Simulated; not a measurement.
All numbers below come from DFT PBE, scalar-relativistic, plane waves, PAW. All cells share a 420 eV cutoff and Γ-centred k meshes spaced at most about 0.3 Å⁻¹ (2π included). No spin polarisation in the final relaxations.

All energies are static (0 K, no zero-point motion).

Two relaxed structures of SnClF:

1.

```cif
data_structure
_symmetry_space_group_name_H-M 'Amm2'
_symmetry_Int_Tables_number 38
_cell_length_a 5.3237
_cell_length_b 4.8413
_cell_length_c 6.2313
_cell_angle_alpha 90.000
_cell_angle_beta 90.000
_cell_angle_gamma 90.000
_cell_volume 160.60
loop_
_atom_site_label
_atom_site_type_symbol
_atom_site_symmetry_multiplicity
_atom_site_Wyckoff_symbol
_atom_site_fract_x
_atom_site_fract_y
_atom_site_fract_z
_atom_site_occupancy
Sn1 Sn 2 a 0.00000 0.50000 0.20414 1
Cl1 Cl 2 b 0.50000 0.50000 0.28500 1
F1 F 2 a 0.00000 0.50000 0.55993 1
```

2.

```cif
data_structure
_symmetry_space_group_name_H-M 'P3m1'
_symmetry_Int_Tables_number 156
_cell_length_a 4.9923
_cell_length_b 4.9923
_cell_length_c 4.6778
_cell_angle_alpha 90.000
_cell_angle_beta 90.000
_cell_angle_gamma 120.000
_cell_volume 100.97
loop_
_atom_site_label
_atom_site_type_symbol
_atom_site_symmetry_multiplicity
_atom_site_Wyckoff_symbol
_atom_site_fract_x
_atom_site_fract_y
_atom_site_fract_z
_atom_site_occupancy
Sn1 Sn 1 b 0.33333 0.66667 0.83966 1
Cl1 Cl 1 c 0.66667 0.33333 0.84876 1
F1 F 1 b 0.33333 0.66667 0.28284 1
```

Task: Which would you expect to be lower, and how large is the difference?

Result: Cell 2 is lower, by 46 meV/atom. Cell 1 has space group Amm2 (No. 38), 26.8 Å³/atom and a gap of 1.50 eV on its mesh; cell 2 has space group P3m1 (No. 156), 33.7 Å³/atom and a gap of 2.63 eV. Counting Cl or F atoms around Sn (for each partner element, those within 1.25 times its shortest distance or 1.15 times the sum of covalent radii, where it is the nearest in units of that sum or under 1.3; a plus sign parts groups by distance over the sum of covalent radii), cell 1 has Sn 3+2 and cell 2 has Sn 1+3. In cell 1, Sn is surrounded by 1 F at 2.22 Å, 2 F at 2.58 Å and 2 Cl at 2.71 Å; Cl is surrounded by 2 Sn at 2.71 Å and 2 F at 3.17 Å; F has 1 Sn at 2.22 Å, 2 Sn at 2.58 Å and 2 Cl at 3.17 Å. In cell 2, Sn has 1 F at 2.07 Å, 1 F at 2.60 Å and 3 Cl at 2.88 Å; around Cl lie 3 Sn at 2.88 Å; around F lie 1 Sn at 2.07 Å and 1 Sn at 2.60 Å. Both come from invented guesses. A third cell relaxed alike, in Pnma (a cell as deposited in COD), lies 146 meV/atom below the lower of the two.

No dispersion correction is applied, so the spacing and binding between layers, chains or molecules are poorly described (P3m1), and this can change margins and order among such cells. Kohn–Sham gaps at this level usually fall short of measured ones. Cells relaxed within their symmetry can be saddle points.

Timing: 3 of the runs behind this (PBE cell relaxation; inputs of 3 to 12 atoms) took 57 s to 5.5 min of wall time each, on one thread of Arm Neoverse V1. Launch command: `dft run input.yaml --threads 1 --pin off --max-ram 2560MiB --backend cpu --events-out ev --progress --plain --runs-dir out`. The hosts were shared with other jobs. The program was a development build.
